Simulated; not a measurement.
An 8-atom cell of Na3PS4 (I-43m) from a materials database, relaxed with r2SCAN: space group I-43m (No. 217), cubic; conventional cell a = 6.972 Å, 21.18 Å³ an atom. Around Na lie 4 S at 2.85 Å; around P lie 4 S at 2.06 Å; around S lie 1 P at 2.06 Å and 3 Na at 2.85 Å. The primitive cell holds 8 atoms in 169.48 Å³. Spin-unpolarised throughout; all numbers are computed.

Computed values: HSE06 (4×4×4) gives a least gap of 3.39 eV, direct. r2SCAN's ε∞ is 3.92.

**What is the density?** The cell holds 3 Na, 1 P, 4 S: M = 3×22.990 + 1×30.974 + 4×32.060 = 228.18 u in V = 169.48 Å³. ρ = 1.66054 × M/V = 1.66054 × 228.18/169.48 = 2.236 g/cm³, for the static r2SCAN lattice.

**At what wavelength does absorption set in by HSE06, excitons left aside?** λ = 1239.84 eV nm/E: 366 nm for the least gap.

**What refractive index and reflectivity at normal incidence follow, below the gap and above the phonons?** n = √3.92 = 1.980; R = ((n − 1)/(n + 1))² = (0.980/2.980)² = 10.8 % a face.

The meshes of the hybrids are coarse, so their gaps aren't converged to the digits shown.

Run times: 5 timed runs behind this (inputs of 8 atoms) needed 5.1 to 50 s of wall time each (median 13 s), on 4 threads of Arm Neoverse V2. For example: r2SCAN relaxation, 13 s; HSE06 single point, 40 s. This isn't a like-for-like benchmark. The hosts were shared with other jobs. The program was a development build.
